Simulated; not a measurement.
**SrIr2: experiment and calculation**

**What was measured.**

From “Strong-coupling superconductivity of SrIr2 and SrRh2: Phonon engineering of metallic Ir and Rh”, 2021, arxiv:2108.03692, for a powder of SrIr2 at 300 K: lattice constant a 7.7932 ± 0.0001 Å.

The results are compared with them further down.

The calculation used an electronic-structure code, DFT PBEsol, scalar-relativistic, plane waves, PAW.

Cutoff 420 eV; k points 8×8×8 on the computed 6-atom cell (Γ-centred); Gaussian smearing, width 0.10 eV; no spin polarisation.

Relaxed structure, symmetry kept:

Space group Fd-3m:1 (No. 227). a = 7.639 Å, b = 7.639 Å, c = 7.639 Å, α = 90.00°, β = 90.00°, γ = 90.00°
```json
{"atom": "Sr", "site": "8a", "symmetry": "-43m", "x": "0.5000", "y": "0.0000", "z": "0.5000"}
{"atom": "Ir", "site": "16d", "symmetry": ".-3m", "x": "0.1250", "y": "0.6250", "z": "0.1250"}
```

| Item | Value |
| --- | --- |
| Space group | Fd-3m (No. 227) |
| Volume per atom | 18.58 Å³ |
| Formation energy from the elements' standard states (uncorrected) | -0.225 eV/atom |
| Kohn–Sham band gap | none (metal) |
| Density of states at the Fermi level | 7.15 states/eV per cell |
| Löwdin character within 0.5 eV of the Fermi level | Ir 5d 92 %, unprojected 5 % |
| Bulk modulus | 167 GPa |
| Its pressure derivative | 4.8 |
| Bader charges (e) | Sr (2 in the cell) 1.25, Ir (4 in the cell) -0.62 |

Spin-orbit coupling is left out, which matters for the bands of heavy elements.

Measured lattice constant a of SrIr2: 7.7932 Å (300 K; powder; the paper above). This calculation gives 7.639 Å (-2.0 %). The calculation is for 0 K without zero-point motion.

Cost: 11 of the runs behind this took 2.6 to 64 s of wall time each (median 8.5 s), on 1 to 4 threads of Arm Neoverse V2 (where recorded). Among them: PBEsol single point (8 runs), 7.6 to 64 s each on one thread; PBEsol cell relaxation, 38 s on one thread. Launch command of the longest: `dft run input.yaml --threads 1 --pin off --max-ram 2560MiB --backend cpu --events-out ev --progress --plain --runs-dir out`. This isn't a like-for-like benchmark. Some hosts were shared, and the program was a development build.
